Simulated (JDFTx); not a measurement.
# CdCl2 (R-3m) in JDFTx: reference runs

How does CdCl2 come out in PBEsol? The cell is run as given.

Everything below comes from runs of JDFTx 1.7.0 (patched build). Logs are shortened: lines on timing, memory, paths and dates and some standing lists are left out, and cuts for length are marked. The log counts tension as positive stress, the text compression.

### 1 The crystal as given

The structure is trigonal, space group R-3m (No. 166). The conventional cell has a = 3.850 Å, b = 3.850 Å, c = 17.460 Å, α = 90.00°, β = 90.00°, γ = 120.00°. Cd (site symmetry -3m) is surrounded by 6 Cl at 2.66 Å. Cl (site symmetry 3m) is surrounded by 3 Cd at 2.66 Å.

### 2 Single point, PBEsol

CdCl2.in reads:

```
lattice \
    3.6377227899    -3.6377227899     0.0000000000 \
    2.1002402320     2.1002402320    -4.2004804640 \
   10.9982060453    10.9982060453    10.9982060453
coords-type Lattice
ion Cd     0.0000000000     0.0000000000     0.0000000000 1
ion Cl     0.7500000000     0.7500000000     0.7500000000 1
ion Cl     0.2500000000     0.2500000000     0.2500000000 1

ion-species pseudo/Cd.upf
ion-species pseudo/Cl.upf
elec-cutoff 51 408
elec-ex-corr gga-PBEsol
kpoint-folding 8 8 8
elec-smearing Fermi 0.0018374661
elec-n-bands 24
electronic-SCF nIterations 100 energyDiffThreshold 1e-09
electronic-minimize nIterations 30 energyDiffThreshold 1e-7
converge-empty-states yes
forces-output-coords Cartesian

dump-name run.$VAR
dump End Ecomponents EigStats BandEigs Kpoints Forces Stress ElecDensity Dtot KEdensity
```

Potentials or basis: PseudoDojo-SR-PBEsol-0.4.1-standard with smoothed tails.

Launch:

```sh
$ jdftx -c 1 -i CdCl2.in -o CdCl2.out
```

Log:

```text
*************** JDFTx 1.7.0 (patched build) ***************

Input parsed successfully to the following command list (including defaults):
[... the input with its defaults ...]

---------- Setting up symmetries ----------

Non-trivial transmission matrix:
[   1   0   0  ]
[  -1   1   0  ]
[   0  -1   1  ]
with reduced lattice vectors:
[      7.275446     -3.637723      0.000000  ]
[      0.000000      6.300721     -4.200480  ]
[      0.000000      0.000000     10.998206  ]

Found 12 point-group symmetries of the bravais lattice
Found 12 space-group symmetries with basis
Applied RMS atom displacement 0 bohrs to make symmetries exact.

---------- Initializing the Grid ----------
R =
[      3.63772     -3.63772            0  ]
[      2.10024      2.10024     -4.20048  ]
[      10.9982      10.9982      10.9982  ]
unit cell volume = 504.164
G =
[   0.863615   0.498608   0.190431  ]
[  -0.863615   0.498608   0.190431  ]
[ -1.96986e-18  -0.997217   0.190431  ]
Minimum fftbox size, Smin = [  108  108  108  ]
Chosen fftbox size, S = [  108  108  108  ]

---------- Initializing tighter grid for wavefunction operations ----------
R =
[      3.63772     -3.63772            0  ]
[      2.10024      2.10024     -4.20048  ]
[      10.9982      10.9982      10.9982  ]
unit cell volume = 504.164
G =
[   0.863615   0.498608   0.190431  ]
[  -0.863615   0.498608   0.190431  ]
[ -1.96986e-18  -0.997217   0.190431  ]
Minimum fftbox size, Smin = [  76  76  76  ]
Chosen fftbox size, S = [  80  80  80  ]

---------- Exchange Correlation functional ----------
Initalized PBEsol GGA exchange.
Initalized PBEsol GGA correlation.

---------- Setting up pseudopotentials ----------
Width of ionic core gaussian charges (only for fluid interactions / plotting) set to 0

Reading pseudopotential file 'pseudo/Cd.upf':
  'Cd' pseudopotential, 'PBESOL' functional
  Generated using ONCVPSP code by D. R. Hamann
  20 valence electrons, 4 orbitals, 6 projectors, 1001 radial grid points, with lMax = 2
    4S    l: 0   occupation:  2.0   eigenvalue: -3.888393
    4P    l: 1   occupation:  6.0   eigenvalue: -2.458287
    4D    l: 2   occupation: 10.0   eigenvalue: -0.431057
    5S    l: 0   occupation:  2.0   eigenvalue: -0.209481
  Core radius for overlap checks: 1.32 bohrs.

Reading pseudopotential file 'pseudo/Cl.upf':
  'Cl' pseudopotential, 'PBESOL' functional
  Generated using ONCVPSP code by D. R. Hamann
  7 valence electrons, 2 orbitals, 6 projectors, 1001 radial grid points, with lMax = 2
    3S    l: 0   occupation:  2.0   eigenvalue: -0.757712
    3P    l: 1   occupation:  5.0   eigenvalue: -0.314633
  Core radius for overlap checks: 1.71 bohrs.

Initialized 2 species with 3 total atoms.

Folded 1 k-points by 8x8x8 to 512 k-points.

---------- Setting up k-points, bands, fillings ----------
Reduced to 65 k-points under symmetry.
Computing the number of bands and number of electrons
Calculating initial fillings.
nElectrons:  34.000000   nBands: 24   nStates: 65

----- Setting up reduced wavefunction bases (one per k-point) -----
average nbasis = 8770.596 , ideal nbasis = 8770.431

---------- Setting up ewald sum ----------
Optimum gaussian width for ewald sums = 2.835571 bohr.
Real space sum over 2197 unit cells with max indices [  6  6  6  ]
Reciprocal space sum over 4913 terms with max indices [  8  8  8  ]

---------- Allocating electronic variables ----------
Initializing wave functions:  linear combination of atomic orbitals
Note: number of bands (24) exceeds available atomic orbitals (18)
Cd pseudo-atom occupations:   s ( 2 2 )  p ( 6 )  d ( 10 )
Cl pseudo-atom occupations:   s ( 2 )  p ( 5 )
	FillingsUpdate:  mu: +0.240492473  nElectrons: 34.000000
LCAOMinimize: Iter:   0  F: -197.9723172015746400  |grad|_K:  1.978e-03  alpha:  1.000e+00
	FillingsUpdate:  mu: +0.220451530  nElectrons: 34.000000
LCAOMinimize: Iter:   1  F: -198.0193703198256401  |grad|_K:  5.124e-05  alpha:  5.788e-01  linmin: -1.844e-01  cgtest:  5.030e-01
LCAOMinimize: Encountered beta<0, resetting CG.
[... 5 lines of inner loops ...]
LCAOMinimize: Iter:   4  F: -198.0194085673189193  |grad|_K:  7.322e-08  alpha:  8.717e-01  linmin: -4.554e-04  cgtest:  3.789e-03
	FillingsUpdate:  mu: +0.220215761  nElectrons: 34.000000
LCAOMinimize: Iter:   5  F: -198.0194085673944926  |grad|_K:  1.622e-08  alpha:  7.433e-01  linmin: -1.322e-02  cgtest:  5.227e-02
LCAOMinimize: Converged (|Delta F|<1.000000e-06 for 2 iters).

-------- Electronic minimization -----------
Will mix electronic density at each iteration.
	FillingsUpdate:  mu: +0.220215761  nElectrons: 34.000000
	FillingsUpdate:  mu: +0.213305392  nElectrons: 34.000000
SCF: Cycle:  0   F: -198.043119565309325   dF: -2.371e-02   |Residual|: 1.460e-01   |deigs|: 1.449e-01
	FillingsUpdate:  mu: +0.205964853  nElectrons: 34.000000
SCF: Cycle:  1   F: -198.110683576510723   dF: -6.756e-02   |Residual|: 4.120e-02   |deigs|: 2.423e-02
	FillingsUpdate:  mu: +0.208989588  nElectrons: 34.000000
SCF: Cycle:  2   F: -198.119660894213581   dF: -8.977e-03   |Residual|: 1.522e-02   |deigs|: 6.596e-03
	FillingsUpdate:  mu: +0.210643578  nElectrons: 34.000000
SCF: Cycle:  3   F: -198.120191400072599   dF: -5.305e-04   |Residual|: 7.189e-03   |deigs|: 1.868e-03
	FillingsUpdate:  mu: +0.212068292  nElectrons: 34.000000
SCF: Cycle:  4   F: -198.120353105782954   dF: -1.617e-04   |Residual|: 2.650e-03   |deigs|: 2.421e-03
	FillingsUpdate:  mu: +0.212547654  nElectrons: 34.000000
SCF: Cycle:  5   F: -198.120360610536949   dF: -7.505e-06   |Residual|: 1.012e-03   |deigs|: 5.485e-04
	FillingsUpdate:  mu: +0.212812798  nElectrons: 34.000000
SCF: Cycle:  6   F: -198.120363782843128   dF: -3.172e-06   |Residual|: 2.789e-04   |deigs|: 2.017e-04
	FillingsUpdate:  mu: +0.212837453  nElectrons: 34.000000
SCF: Cycle:  7   F: -198.120364590379097   dF: -8.075e-07   |Residual|: 1.434e-04   |deigs|: 3.416e-05
	FillingsUpdate:  mu: +0.212847249  nElectrons: 34.000000
SCF: Cycle:  8   F: -198.120364966470333   dF: -3.761e-07   |Residual|: 5.969e-05   |deigs|: 2.120e-05
	FillingsUpdate:  mu: +0.212844734  nElectrons: 34.000000
SCF: Cycle:  9   F: -198.120365180620638   dF: -2.142e-07   |Residual|: 1.457e-05   |deigs|: 2.115e-05
	FillingsUpdate:  mu: +0.212844176  nElectrons: 34.000000
SCF: Cycle: 10   F: -198.120365291533062   dF: -1.109e-07   |Residual|: 1.831e-05   |deigs|: 1.280e-05
	FillingsUpdate:  mu: +0.212842505  nElectrons: 34.000000
SCF: Cycle: 11   F: -198.120365357727451   dF: -6.619e-08   |Residual|: 8.291e-06   |deigs|: 9.596e-06
	FillingsUpdate:  mu: +0.212841941  nElectrons: 34.000000
SCF: Cycle: 12   F: -198.120365392074376   dF: -3.435e-08   |Residual|: 4.227e-06   |deigs|: 1.075e-05
	FillingsUpdate:  mu: +0.212842243  nElectrons: 34.000000
SCF: Cycle: 13   F: -198.120365411179819   dF: -1.911e-08   |Residual|: 6.351e-06   |deigs|: 7.046e-06
	FillingsUpdate:  mu: +0.212841872  nElectrons: 34.000000
SCF: Cycle: 14   F: -198.120365421210977   dF: -1.003e-08   |Residual|: 4.150e-06   |deigs|: 5.132e-06
	FillingsUpdate:  mu: +0.212841629  nElectrons: 34.000000
SCF: Cycle: 15   F: -198.120365426029934   dF: -4.819e-09   |Residual|: 1.439e-06   |deigs|: 5.378e-06
	FillingsUpdate:  mu: +0.212841476  nElectrons: 34.000000
SCF: Cycle: 16   F: -198.120365428811994   dF: -2.782e-09   |Residual|: 9.252e-07   |deigs|: 6.558e-06
	FillingsUpdate:  mu: +0.212841343  nElectrons: 34.000000
SCF: Cycle: 17   F: -198.120365430010565   dF: -1.199e-09   |Residual|: 6.256e-07   |deigs|: 3.567e-06
	FillingsUpdate:  mu: +0.212841481  nElectrons: 34.000000
SCF: Cycle: 18   F: -198.120365430850313   dF: -8.397e-10   |Residual|: 1.858e-06   |deigs|: 4.204e-06
	FillingsUpdate:  mu: +0.212841452  nElectrons: 34.000000
SCF: Cycle: 19   F: -198.120365431137486   dF: -2.872e-10   |Residual|: 1.656e-06   |deigs|: 2.617e-06
SCF: Converged (|Delta E|<1.000000e-09 for 2 iters).

Setting wave functions to eigenvectors of Hamiltonian
Converging empty states (this may take a while):
EmptyStates: None of the convergence criteria satisfied.
|deigs|: 3.003e-05

# Stress tensor in Cartesian coordinates [Eh/a0^3]:
[  4.95999e-05            0            0  ]
[            0  4.95999e-05            0  ]
[            0            0  3.93199e-05  ]

# Ionic positions in lattice coordinates:
ion Cd   0.000000000000000   0.000000000000000   0.000000000000000 1
ion Cl   0.750000000000000   0.750000000000000   0.750000000000000 1
ion Cl   0.250000000000000   0.250000000000000   0.250000000000000 1

# Forces in Cartesian coordinates:
force Cd  -0.000000000000000   0.000000000000000  -0.000000000000000 1
force Cl  -0.000000000000000  -0.000000000000002  -0.006107293115120 1
force Cl  -0.000000000000002  -0.000000000000001   0.006107293115119 1

# Energy components:
   Eewald =     -103.2644858915094659
       EH =       79.8518506803745112
     Eloc =     -232.8007246301348232
      Enl =        8.4525384340704566
      Exc =      -32.9373664272983788
 Exc_core =        9.9235242274280093
       KE =       72.6542981759322402
-------------------------------------
     Etot =     -198.1203654311374862
       TS =        0.0000000000000003
-------------------------------------
        F =     -198.1203654311374862

IonicMinimize: Iter:   0  F: -198.120365431137486  |grad|_K:  2.879e-03
IonicMinimize: None of the convergence criteria satisfied after 0 iterations.

#--- Lowdin population analysis ---
# oxidation-state Cd +1.314
# oxidation-state Cl -0.563 -0.563

Dumping 'run.eigStats' ...
	eMin: -3.536333 at state 59 ( [ +0.375000 +0.375000 +0.375000 ] spin 0 )
	HOMO: +0.143069 at state 20 ( [ +0.000000 +0.500000 +0.500000 ] spin 0 )
	mu  : +0.212841
	LUMO: +0.263257 at state 0 ( [ +0.000000 +0.000000 +0.000000 ] spin 0 )
	eMax: +0.606922 at state 20 ( [ +0.000000 +0.500000 +0.500000 ] spin 0 )
	HOMO-LUMO gap: +0.120188
	Optical gap  : +0.127966 at state 0 ( [ +0.000000 +0.000000 +0.000000 ] spin 0 )
WARNING: the last solve of the electrons (or of bands or displaced states from it) ended unconverged.
Done!
[note: mu as printed may lie anywhere between the filled and the empty levels]
```

It took 36 min on 1 thread of Intel Xeon Platinum 8259CL at 2.50GHz (Skylake/Cascade Lake), shared host; peak memory 0.87 GiB.

Results:

```yaml
Free_energy: -5391.1298 eV
Pressure: -1.4 GPa
Largest_force: 0.314 eV/Å
Band_gap_on_the_k_mesh: 3.27 eV, indirect (least direct gap 3.48 eV)
Loewdin_charges: Cd +1.31; Cl -0.56 e
```

Forces in eV/Å, atoms in the order of the input:
```
Cd   0.000  0.000  0.000
Cl   0.000  0.000 -0.314
Cl   0.000  0.000  0.314
```

Stress tensor (GPa, compression positive):
```
-1.46  0.00  0.00
 0.00 -1.46  0.00
 0.00  0.00 -1.16
```

Caveat: the atomic charges don't sum to the cell's charge; the empty levels aren't tightly converged; the cell's inner coordinates are idealised or old, which leaves forces on the atoms.
